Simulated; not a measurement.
Relaxation of Cr2B, step by step

Computed with an electronic-structure code (plane waves, PAW, 420 eV cutoff): PBE, scalar-relativistic, collinear spin, 6×6×6 k-mesh, Gaussian smearing of 0.05 eV. The datasets are the program's generated set soft_2.

The chain of runs began from a cell as deposited in COD, expanded in volume.

```yaml
crystal:
  lattice:
    - [-2.6011130201, 2.6011130201, 2.1651694879]
    - [2.6011130201, -2.6011130201, 2.1651694879]
    - [2.6011130201, 2.6011130201, -2.1651694879]
  atoms:
    - { symbol: Cr, position: [0.667, 0.167, 0.834], spin: 2.0 }
    - { symbol: Cr, position: [0.167, 0.333, 0.5], spin: 2.0 }
    - { symbol: Cr, position: [0.333, 0.833, 0.166], spin: 2.0 }
    - { symbol: Cr, position: [0.833, 0.667, 0.5], spin: 2.0 }
    - { symbol: B, position: [0.25, 0.25, 0.0] }
    - { symbol: B, position: [0.75, 0.75, 0.0] }
basis:
  ecutwfc: 420
  ecutrho_ratio: 4
kpoints:
  mp_grid: { grid: [6, 6, 6] }
hamiltonian:
  xc: pbe
scf:
  occupations: { method: gaussian, width: 0.05 }
output:
  forces: true
  stress: true
  eigenvalues: true
  populations: true
magnetization:
  spin_polarized: true
relax:
  f_tol: 0.03
  max_steps: 60
  cell: { stress_tol: 0.3 }
```

Launched as:
```sh
dft run input.yaml --threads 4 --pin off --max-ram 7168MiB --backend cpu --events-out ev --progress --plain --runs-dir out
```

Positions (Å) and forces (eV/Å) at the first step:

```xyz
6
Lattice="-2.601 2.601 2.165 2.601 -2.601 2.165 2.601 2.601 -2.165" Properties=species:S:1:pos:R:3:forces:R:3 pbc="T T T"
Cr    0.869    3.470    0.000   -0.025   -0.025    0.000
Cr    1.732    0.869    0.000    0.025   -0.025    0.000
Cr    1.732   -0.869    2.165    0.025    0.025    0.000
Cr    0.869    1.732    2.165   -0.025    0.025    0.000
B     0.000    0.000    1.083    0.000    0.000    0.000
B     0.000    0.000    3.248    0.000    0.000    0.000
```

Problem. Where does the relaxation end?

Solution. After 3 further evaluations the energy is 13.0 meV/atom lower and the largest force component 0.000 eV/Å; space group I4/mcm.
```xyz
6
Lattice="-2.566 2.566 2.138 2.566 -2.566 2.138 2.566 2.566 -2.138" Properties=species:S:1:pos:R:3 pbc="T T T"
Cr    0.852    3.417    0.000
Cr    1.714    0.852    0.000
Cr    1.714   -0.852    2.138
Cr    0.852    1.714    2.138
B     0.000    0.000    1.069
B     0.000    0.000    3.208
```

The course:

```
step  E − E(end) (meV/atom)  largest force component (eV/Å)  P (GPa)  a (Å)  b (Å)  c (Å)  accepted
   1                  13.02                           0.025   -10.56  4.268  4.268  4.268       yes
   2                   0.39                           0.005    -2.37  4.225  4.225  4.225       yes
   3                  -0.30                           0.000     0.16  4.211  4.211  4.211       yes
   4                   0.00                           0.000     0.14  4.211  4.211  4.211       yes
```

Late in the path the plane-wave basis is renewed for the changed cell, which shifts energy and pressure at the same geometry (Pulay error), so rows before the renewal hold an offset.

Step 2 in full:

```xyz
6
Lattice="-2.575 2.575 2.142 2.575 -2.575 2.142 2.575 2.575 -2.142" Properties=species:S:1:pos:R:3:forces:R:3 pbc="T T T"
Cr    0.856    3.431    0.000   -0.005   -0.005    0.000
Cr    1.719    0.856    0.000    0.005   -0.005    0.000
Cr    1.719   -0.856    2.142    0.005    0.005    0.000
Cr    0.856    1.719    2.142   -0.005    0.005    0.000
B     0.000    0.000    1.071    0.000    0.000    0.000
B     0.000    0.000    3.213    0.000    0.000    0.000
```

Cost: 24 s on 4 threads of Arm Neoverse N1 (shared host), peak memory 0.47 GiB.

The k-mesh is coarse, so small energy differences aren't converged.
